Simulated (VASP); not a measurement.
Crystal: SrMg2.

```
Sr Mg
1.0
     3.71634    0.00000    0.00000
    -1.85817    3.21844    0.00000
     0.00000    0.00000   16.86461
Sr Mg
2 4
Cartesian
  1.8582 1.0728 12.6485
  0.0000 2.1456 4.2162
  0.0000 2.1456 9.6742
  0.0000 2.1456 15.6227
  1.8582 1.0728 1.2419
  1.8582 1.0728 7.1904
```

The cell comes from a database or a generator and needn't be the stable form of this composition.

| Quantity | Value |
| --- | --- |
| Program | VASP 6.6.1 |
| Task | single point |
| Functional | PBE |
| Potentials or basis | VASP PAW PBE potentials, release 64 (Sr_sv, Mg) |
| Cutoff | 520 eV |
| k mesh | 8 × 8 × 2 |
| Occupations | fermi-dirac, width 0.05 eV |
| Spin | no spin polarisation |

On this cell: pressure -0.2 GPa; largest force 0.059 eV/Å; band gap on the k mesh none (metal or under the smearing width).

The same run follows on a disturbed copy (atoms moved at random, drawn with an rms of 0.05 Å):

```
CELL_PARAMETERS angstrom
3.71634 0.00000 0.00000
-1.85817 3.21844 0.00000
0.00000 0.00000 16.86461
ATOMIC_POSITIONS crystal
Sr 0.66787 0.32671 0.75385
Sr 0.33870 0.68030 0.24926
Mg 0.33367 0.66750 0.57223
Mg 0.33261 0.65540 0.92388
Mg 0.65872 0.33511 0.07554
Mg 0.67899 0.33452 0.42415
```

Question: What does the disturbed cell give?

Answer: The energy (extrapolated to zero smearing) moves by +3.4 meV/atom; pressure -0.2 GPa; largest force 0.242 eV/Å; band gap on the k mesh none (metal or under the smearing width).

Forces in eV/Å, atoms in the order of the input:
```
Sr  -0.003 -0.002 -0.191
Sr   0.005 -0.023  0.010
Mg   0.018 -0.005 -0.003
Mg  -0.015  0.017  0.240
Mg   0.023  0.002 -0.172
Mg  -0.028  0.012  0.115
```

Stress tensor (GPa, compression positive):
```
-0.14  0.01 -0.01
 0.01 -0.10  0.01
-0.01  0.01 -0.40
```

Of two timed runs behind this (PBE single point; inputs of 6 atoms), the shorter took 78 s of wall time and the longer 4.7 min, on one MPI rank of Intel Xeon Platinum 8488C (Sapphire Rapids). Launch command: `mpirun -np 1 vasp_std > vasp.out`. The hosts were shared, so the times are rough.
